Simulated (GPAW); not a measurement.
Runs of GPAW 26.7.0 on HgS. It takes space group F-43m (No. 216, cubic). The conventional cell has a = 5.852 Å, b = 5.852 Å, c = 5.852 Å, α = 90.00°, β = 90.00°, γ = 90.00°. Hg (site symmetry -43m) is surrounded by 4 S at 2.53 Å. S (site symmetry -43m) has 4 Hg at 2.53 Å as nearest neighbours. Measurements of this composition are mostly on another form, of space group No. 152.

| task | level | potentials or basis | cell | optimizer | fmax | max steps | convergence | band path | gap on the mesh (eV) | pressure (GPa) |
| --- | --- | --- | --- | --- | --- | --- | --- | --- | --- | --- |
| relaxation of cell and atoms | revPBE | the program's PAW data sets (release 1.2.1) made for this functional, pw | relaxed | FIRE | 0.02 eV/Å | 40 | density=1e-05 forces=0.0001 | - | none | 0.0 |
| band structure | r2SCAN | GPAW PAW data sets (gpaw-data 1.2.1), pw | as given | - | - | - | - | GXWKGLUWLK,UX | - | (a) |
| relaxation of cell and atoms | PBEsol | PAW data sets generated in the run's folder for this functional, pw | relaxed to 5 GPa | BFGS | 0.05 eV/Å | 40 | density=1e-05 forces=0.0001 | - | none | 5.2 |
| band structure | RPBE | the program's PAW data sets (release 1.2.1) made for this functional, pw | as given | - | - | - | - | GXWKGLUWLK,UX | - | 7.1 |
| band structure | LDA | the program's PAW data sets (release 1.2.1) made for this functional, pw | as given | - | - | - | - | GXWKGLUWLK,UX | - | -0.9 |

Alike in all rows: no spin polarisation; k mesh 8 × 8 × 8; cutoff (eV) 600; smearing fermi-dirac 0.05 eV.

**Question.** Estimate the missing entries.

**Answer.** (a) 3.3.

Caveats: spin-orbit coupling is left out, which moves the levels of the heavy elements (some runs); the real-space grid changes only in steps as the cell moves (some runs); the PAW data sets were made with another functional, which shifts forces and pressure a little (some runs).

A k mesh can miss the band edges, and the runs leave out spin-orbit coupling on Hg.

A gap of «none» marks a metal or a gap under the smearing width.

Runs at the PBE level aren't shown here.

Wall-clock times with 2 atoms in the input: RPBE band structure, 54 s; PBEsol cell relaxation, 57 s; LDA band structure, 61 s; revPBE cell relaxation, 2.9 min; r2SCAN band structure, 3.2 min. They ran on one thread of Arm Neoverse V1. This isn't a like-for-like benchmark. The hosts were shared, so the times are rough.
